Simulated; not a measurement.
Hf2Pd, vacancy hop by nudged elastic band

Run with:

```bash
dft run input.yaml --threads 4 --pin off --max-ram 8192MiB --backend cpu --events-out ev --progress --plain --runs-dir out
```

Input:

```yaml
crystal:
  lattice:
    - [0.0, 6.550638, -2.9e-07]
    - [6.550638, 0.0, -2.9e-07]
    - [3.2753185, 3.2753185, -11.14374029]
  atoms:
    - { symbol: Hf, position: [0.16780248, 0.16118285, 0.17007404] }
    - { symbol: Hf, position: [0.33400355, 0.3345476, 0.33022121] }
    - { symbol: Pd, position: [0.00096319, -0.00469633, 0.50032565] }
    - { symbol: Hf, position: [0.16224402, 0.16270013, 0.6715637] }
    - { symbol: Hf, position: [0.33669084, 0.34122657, 0.82794202] }
    - { symbol: Pd, position: [0.00127755, 0.49318672, -0.00146644] }
    - { symbol: Hf, position: [0.16377422, 0.6652845, 0.16893172] }
    - { symbol: Hf, position: [0.33170348, 0.83211939, 0.32678151] }
    - { symbol: Pd, position: [0.00205214, 0.50182579, 0.49955305] }
    - { symbol: Hf, position: [0.16096151, 0.65839694, 0.67424596] }
    - { symbol: Hf, position: [0.32977153, 0.8366754, 0.83145073] }
    - { symbol: Pd, position: [0.50113077, 0.00084959, -0.00466462] }
    - { symbol: Hf, position: [0.66923603, 0.16088136, 0.17013907] }
    - { symbol: Hf, position: [0.83404124, 0.33135726, 0.33045005] }
    - { symbol: Pd, position: [0.49959083, -0.00244817, 0.50321801] }
    - { symbol: Hf, position: [0.65720203, 0.16725077, 0.6691106] }
    - { symbol: Hf, position: [0.83670806, 0.33548407, 0.82840481] }
    - { symbol: Pd, position: [0.49828481, 0.50050284, 0.00200556] }
    - { symbol: Hf, position: [0.66374728, 0.66923973, 0.16900081] }
    - { symbol: Hf, position: [0.83501773, 0.83686629, 0.33117191] }
    - { symbol: Pd, position: [0.50199774, 0.50699302, 0.50121942] }
    - { symbol: Hf, position: [0.66346483, 0.66848852, 0.67203084] }
    - { symbol: Hf, position: [0.83352904, 0.8359938, 0.83075512] }
kpoints:
  mp_grid: { grid: [2, 2, 2] }
magnetization:
  spin_polarized: false
scf:
  occupations: { method: fermi_dirac, width: 0.05 }
hamiltonian:
  pseudopotentials: { kind: paw }
  xc: pbe
basis:
  ecutwfc: 420
neb:
  images: 5
  relax_end_points: true
  climbing: true
  f_tol: 0.05
  max_iterations: 40
  order_check: false
  final_atoms:
    - { symbol: Hf, position: [0.16780248, 0.16118285, 0.17007404] }
    - { symbol: Hf, position: [0.33400355, 0.3345476, 0.33022121] }
    - { symbol: Pd, position: [0.00096319, -0.00469633, 0.50032565] }
    - { symbol: Hf, position: [0.16224402, 0.16270013, 0.6715637] }
    - { symbol: Hf, position: [0.33669084, 0.34122657, 0.82794202] }
    - { symbol: Pd, position: [0.00127755, 0.49318672, -0.00146644] }
    - { symbol: Hf, position: [0.16377422, 0.6652845, 0.16893172] }
    - { symbol: Hf, position: [0.33170348, 0.83211939, 0.32678151] }
    - { symbol: Pd, position: [0.00205214, 0.50182579, 0.49955305] }
    - { symbol: Hf, position: [0.16096151, 0.65839694, 0.67424596] }
    - { symbol: Hf, position: [0.32977153, 0.8366754, 0.83145073] }
    - { symbol: Pd, position: [0.00332239, 0.00025852, 0.00138224] }
    - { symbol: Hf, position: [0.66923603, 0.16088136, 0.17013907] }
    - { symbol: Hf, position: [0.83404124, 0.33135726, 0.33045005] }
    - { symbol: Pd, position: [0.49959083, -0.00244817, 0.50321801] }
    - { symbol: Hf, position: [0.65720203, 0.16725077, 0.6691106] }
    - { symbol: Hf, position: [0.83670806, 0.33548407, 0.82840481] }
    - { symbol: Pd, position: [0.49828481, 0.50050284, 0.00200556] }
    - { symbol: Hf, position: [0.66374728, 0.66923973, 0.16900081] }
    - { symbol: Hf, position: [0.83501773, 0.83686629, 0.33117191] }
    - { symbol: Pd, position: [0.50199774, 0.50699302, 0.50121942] }
    - { symbol: Hf, position: [0.66346483, 0.66848852, 0.67203084] }
    - { symbol: Hf, position: [0.83352904, 0.8359938, 0.83075512] }
```

Origin of the cell: a database entry, scaled a little.

The cell is 2×2×2 cells of Hf2Pd with one Pd taken out; atom 12 (Pd) hops into the empty site, 3.24 Å away before the end points are relaxed. All atoms were shaken by about 0.02 Å first.

Output (shortened):

```
Warning: neb: disabling space-group detection — the band's intermediate images generally break the endpoint symmetry, so no spatial operation reduces the k-mesh or symmetrises the density, ex […]
Pseudopotentials: kind: paw
Pseudopotential: Hf, paw, valence charge 26, recommended cutoff 420 eV (normal), Hf.paw
Pseudopotential: Pd, paw, valence charge 18, recommended cutoff 420 eV (normal), Pd.paw
Functional definition: PBE
  exchange = pbe_x(kappa = kappa, mu = beta*pi^2/3)
  correlation = pbe_c(beta = beta)
parallel-image band execution: 2 concurrent image workers
NEB image 0
Crystal: 23 atoms, lattice volume = 478.187 Å³
Basis set: ecut = 420 eV, 9349 PW (Γ), exchange–correlation on 90×90×162 points (8 copies of the dense FFT grid, shifted against one another)
Bands: 326, of which v1, the nominal top of the filled ones, is band 271 counted from 1 (270 counted from 0)
[… 6 lines left out …]
Initial density: superposition of atomic densities (neutral atoms: chi_scale 0, normalization atom), corrected by the library's trained network
Functional: x = pbe(κ = 0.804, μ = 0.219515), c = pbe(β = 0.066725)
SCF iter   1: F=—  HF=-300358.830000 eV  Δρ=1.21e-2  dr2=2.48e0  defer=168
SCF iter   2: F=—  HF=-300358.761252 eV  Δρ=1.34e-2  dr2=1.01e0  defer=265
SCF iter   3: F=—  HF=-300358.613338 eV  Δρ=2.29e-3  dr2=3.05e-2  defer=265
[… 4 lines left out …]
SCF iter   8: F=—  HF=-300358.610532 eV  Δρ=2.04e-5  dr2=3.39e-6  defer=265
SCF iter   9: F=—  HF=-300358.610532 eV  Δρ=7.10e-6  dr2=2.89e-7  defer=265
SCF iter  10: F=-300358.610532 eV  HF=-300358.610532 eV  Δρ=3.17e-6  dr2=6.83e-8
NEB iter   1: max|band force component| = 2.645e0 eV/Å  barrier→ = 3.9547 eV  barrier← = 3.9547 eV  Δτ_max = 0.2000 Å  (87 SCF iters)
NEB iter   2: max|band force component| = 8.294e-1 eV/Å  barrier→ = 2.7401 eV  barrier← = 2.7401 eV  Δτ_max = 0.0718 Å  (66 SCF iters)
NEB iter   3: max|band force component| = 1.523e-1 eV/Å  barrier→ = 2.6051 eV  barrier← = 2.6051 eV  CI = image 3  Δτ_max = 0.0209 Å  (54 SCF iters)
NEB iter   4: max|band force component| = 9.577e-2 eV/Å  barrier→ = 2.5882 eV  barrier← = 2.5882 eV  CI = image 3  Δτ_max = 0.0331 Å  (45 SCF iters)
NEB iter   5: max|band force component| = 3.171e-2 eV/Å  barrier→ = 2.5803 eV  barrier← = 2.5803 eV  CI = image 3  Δτ_max = 0.0000 Å  (46 SCF iters)
--- NEB band (7 images, 5 band iterations, 298 SCF iterations, 63 more in tests of the images' electronic states and relaxations of end points) ---
  forward barrier  = 2.580262 eV
  backward barrier = 2.580252 eV
  lagrangian_above_aufbau_ev (what the smearing adds, to first order; not taken off the barriers): saddle image -0.083490 eV, end points -0.052118 and -0.052271 eV
  climbing image's point = of an order that was not read
  energies are F+E_penalty+E_count in eV, relative to image 0
  image     s (Å)  Δ vs image 0  max|band force component| (eV/Å)
      0    0.0000      0.000000                                 —
      1    0.5764      0.446043                          2.882e-2
      2    1.1527      1.736461                          3.171e-2
  *   3    1.7290      2.580262                          2.380e-2
      4    2.3055      1.736483                          3.159e-2
      5    2.8820      0.445830                          2.892e-2
      6    3.4585      0.000010                                 —
```

The converged band:

```tsv
image	path over all atoms (Å)	ΔF (eV)	Pd x	y	z (Å)
0	0.00	0.000	0.00	3.27	0.00
1	0.58	0.446	0.00	2.75	0.00
2	1.15	1.736	0.00	2.21	0.00
3	1.73	2.580	0.00	1.63	0.00
4	2.31	1.736	0.00	1.06	0.00
5	2.88	0.446	0.00	0.51	0.00
6	3.46	0.000	0.00	0.00	0.00
```

Highest image (3), forces in eV/Å:

```xyz
23
Lattice="0.000 6.551 0.000 6.551 0.000 0.000 3.275 3.275 -11.144" Properties=species:S:1:pos:R:3:forces:R:3 pbc="T T T" image=3
Hf    1.703    1.635   -1.942   -0.008    0.000    0.018
Hf    3.274    3.337   -3.872    0.000    0.002    0.021
Pd    1.655    1.635   -5.475   -0.005    0.000    0.012
Hf    3.274    3.223   -7.290    0.000    0.024    0.002
Hf    4.978    4.910   -9.207   -0.008    0.000   -0.019
Pd    3.274    0.104   -0.003    0.000    0.015    0.000
Hf    4.846    1.635   -1.942    0.008    0.000    0.019
Hf    6.550    3.322   -3.859    0.000   -0.024   -0.002
Pd    4.893    1.635   -5.475    0.005    0.000    0.013
Hf    6.550    3.207   -7.277    0.000   -0.002   -0.021
Hf    8.121    4.910   -9.207    0.008    0.000   -0.018
Pd   -0.001    1.635   -0.003    0.000    0.000    0.000
Hf    1.655    4.910   -1.717    0.005    0.000   -0.015
Hf    3.274    6.483   -3.872    0.000   -0.002    0.021
Pd    1.618    4.910   -5.674    0.005    0.000   -0.012
Hf    3.274    6.597   -7.290    0.000   -0.024    0.002
Hf    4.930    8.185   -9.432    0.005    0.000    0.015
Pd    3.274    3.165   -0.003    0.000   -0.015    0.000
Hf    4.894    4.910   -1.717   -0.005    0.000   -0.015
Hf    6.550    6.498   -3.859    0.000    0.024   -0.002
Pd    4.931    4.910   -5.674   -0.005    0.000   -0.013
Hf    6.550    6.612   -7.277    0.000    0.002   -0.021
Hf    8.169    8.185   -9.432   -0.005    0.000    0.015
```

Barrier of this path: 2.58 eV forwards, 2.58 eV backwards, after 5 band iterations.

Caveats: no moments, though an odd count or open d shells may carry them; no spin-orbit coupling, though heavy elements are present; the k mesh is coarse if the cell is a metal; a small cell with a neutral vacancy and no spin, whose shape can make like sites unlike; the cell is held at a rescaled volume, and strain moves barriers; the hop was drawn among near neighbours and need not be the easiest path; few images and a loose tolerance, and neither the top nor the ends were tested for their order.

The run took 24 min on 4 threads of Arm Neoverse V1, with other jobs on the host, peak memory 5.4 GiB, from the program's own first density.
